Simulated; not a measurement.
Runs of the program on Ga. The structure is monoclinic, space group P2_1/m (No. 11). The conventional cell has a = 2.778 Å, b = 3.282 Å, c = 4.210 Å, α = 90.00°, β = 108.61°, γ = 90.00°. Ga (site symmetry m) has 8 Ga at 2.71 to 2.84 Å as nearest neighbours. This isn't the form of Ga at room conditions, which is orthorhombic.

```tsv
task	level	spin	cell	cutoff (eV)	points for each segment of the path	gap on the mesh (eV)	pressure (GPa)	relaxed volume (Å³/atom)	largest force (eV/Å)
relaxation of cell and atoms	revPBE	off	relaxed	420	-	none	0.0	(a)	-
band structure	PBEsol	off	as given	420	14	none	-0.7	-	0.07
band structure	PBEsol	SOC, no magnetisation	as given	420	14	none	-0.7	-	0.07
relaxation of cell and atoms	r2SCAN	off	relaxed	500	-	none	0.0	18.12	-
relaxation of cell and atoms	PBE	off	relaxed	420	-	none	0.0	(b)	-
relaxation of cell and atoms	PBEsol	off	relaxed	420	-	none	0.0	17.97	-
relaxation of cell and atoms	LDA	off	relaxed	420	-	none	0.0	17.37	0.01
relaxation of cell and atoms	BLYP	off	relaxed	420	-	none	0.0	21.69	-
relaxation of cell and atoms	RPBE	off	relaxed	420	-	none	0.0	19.95	-
```

Alike in all rows: potentials or basis built-in PAW; k mesh 10 × 8 × 7; smearing fermi-dirac 0.05 eV.

Problem. Estimate the missing entries.

Solution. (a) 19.74; (b) 19.21.

Caveats: the PAW data sets come from PBE, with cores solved anew for the run's functional, which leaves a small shift of forces and pressure (some runs); the plane-wave basis is chosen anew once the cell has moved, so the energies of steps on either side of that aren't comparable (some runs); the volume moved by over 15 % (some runs).

A k mesh can miss the band edges, and rows without SOC leave out spin-orbit coupling on Ga.

A gap of «none» marks a metal or a gap under the smearing width.

Cost: 9 timed runs behind this (inputs of 2 atoms) took 4.8 to 36 s of wall time each (median 20 s), on 2 threads of Arm Neoverse V2. For example: PBEsol band structure, 4.8 s; PBE cell relaxation, 18 s; RPBE cell relaxation, 19 s; PBEsol cell relaxation, 21 s; BLYP cell relaxation, 24 s; r2SCAN cell relaxation, 36 s. Launch command: `dft run input.yaml --threads 2 --pin off --max-ram 5632MiB --backend cpu --events-out ev --progress --plain --runs-dir out`. Each time covers all that its run computed. The hosts were shared with other jobs. The program was a development build.
